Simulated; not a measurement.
TiRh3:

```
Rh Ti
1.0
     3.82200    0.00000    0.00000
     0.00000    3.82200    0.00000
     0.00000    0.00000    3.82200
Rh Ti
3 1
Direct
  0.50000 0.50000 0.00000
  0.50000 0.00000 0.50000
  0.00000 0.50000 0.50000
  0.00000 0.00000 0.00000
```

```yaml
Program: an electronic-structure code
Task: relaxation of cell and atoms
Functional: LDA
Potentials_or_basis: built-in PAW
Cutoff: "420 eV (not typed: the program's choice for these potentials)"
k_mesh: 7 × 7 × 7
Occupations: fermi-dirac, width 0.05 eV
Spin: no spin polarisation
```

At the start: volume 13.96 Å³/atom.

Problem. How do energy, volume and symmetry change on relaxing?

Solution. It ends after 6 steps and the volume is 13.41 Å³/atom (-3.9 %); space group Pm-3m (No. 221, to 0.05 Å).

Step by step:
```
step  energy change (eV)  largest force (eV/Å)  volume (Å³)
   1              0.0000                0.0000        55.83
   2             -0.0115                0.0000        51.71
   3             -0.0736                0.0000        53.77
   4             -0.0740                0.0000        53.64
   5             -0.0740                0.0000        53.63
   6             -0.0728                0.0000        53.63
```

Final structure:
```
Rh Ti
1.0
     3.77106    0.00000    0.00000
     0.00000    3.77106    0.00000
     0.00000    0.00000    3.77106
Rh Ti
3 1
Direct
  0.50000 0.50000 0.00000
  0.50000 0.00000 0.50000
  0.00000 0.50000 0.50000
  0.00000 0.00000 0.00000
```

Caveat: the plane-wave basis is chosen anew once the cell has moved, so the energies of steps on either side of that aren't comparable; the PAW data sets come from PBE, with cores solved anew for the run's functional, which leaves a small shift of forces and pressure.

The LDA cell relaxation behind this (4 atoms in its input) took 8.2 s of wall time on 2 threads of Arm Neoverse V1, with a peak memory of 0.35 GiB. Launch command: `dft run input.yaml --threads 2 --pin off --max-ram 5632MiB --backend cpu --events-out ev --progress --plain --runs-dir out`. The host was shared with other jobs. The program was a development build.
